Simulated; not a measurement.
Theory: DFT PBE, scalar-relativistic, plane waves, PAW. Settings: cutoff 420 eV, Γ-centred meshes spaced at most about 0.3 Å⁻¹, and about 0.25 Å⁻¹ or finer for metals (2π included), Gaussian smearing. No spin polarisation.

Temperature and zero-point effects are left out.

Two forms of NaGa4 were relaxed alike.

A.

```
CELL_PARAMETERS angstrom
6.61265 0.00000 0.00000
-3.30633 5.72673 0.00000
0.00000 0.00000 5.80399
ATOMIC_POSITIONS crystal
Na 0.33333 0.66667 0.75000
Na 0.66667 0.33333 0.25000
Ga 0.19759 0.39518 0.25000
Ga 0.60482 0.80241 0.25000
Ga 0.19759 0.80241 0.25000
Ga 0.80241 0.60482 0.75000
Ga 0.39518 0.19759 0.75000
Ga 0.80241 0.19759 0.75000
Ga 0.00000 0.00000 0.00000
Ga 0.00000 0.00000 0.50000
```

B.

```
CELL_PARAMETERS angstrom
4.41338 0.00000 0.00000
-2.20669 3.82210 0.00000
0.00000 0.00000 6.87255
ATOMIC_POSITIONS crystal
Na 0.00000 0.00000 0.00000
Ga 0.33333 0.66667 0.69806
Ga 0.66667 0.33333 0.69806
Ga 0.66667 0.33333 0.30194
Ga 0.33333 0.66667 0.30194
```

Question: Which is lower in energy, and by how much?

Answer: B is lower, by 42 meV/atom. A has space group P6_3/mmc (No. 194), 22.0 Å³/atom and no gap on its mesh; B has space group P6/mmm (No. 191), 23.2 Å³/atom and no gap. Counting all near atoms (those within 1.25 times the shortest distance at each site; a plus sign parts nearer from farther groups; a slash parts the counts of unlike sites), A has Na 12+6, Ga 4+4/8 and B has Na 12, Ga 4. The lower one is the more open, so pressure narrows the difference. In A, around Na lie 12 Ga at 3.29–3.33 Å; Ga on a site of symmetry mm2 has 4 Ga at 2.69 Å and 4 Na at 3.29–3.33 Å; Ga on a site of symmetry -3m is surrounded by 6 Ga at 2.69 Å and 2 Ga at 2.90 Å. In B, Na is surrounded by 12 Ga at 3.29 Å; Ga has 3 Ga at 2.55 Å, 1 Ga at 2.72 Å and 3 Na at 3.29 Å. Both come from invented guesses. The lowest form computed isn't among them: it has space group I4/mmm (No. 139), 20.7 Å³/atom, is reached from a cell as deposited in COD and lies 113 meV/atom below the best shown.

Cells relaxed within their symmetry can be saddle points. Some structure types and database cells were kept out of the candidates from the start, so a known form may be missing.
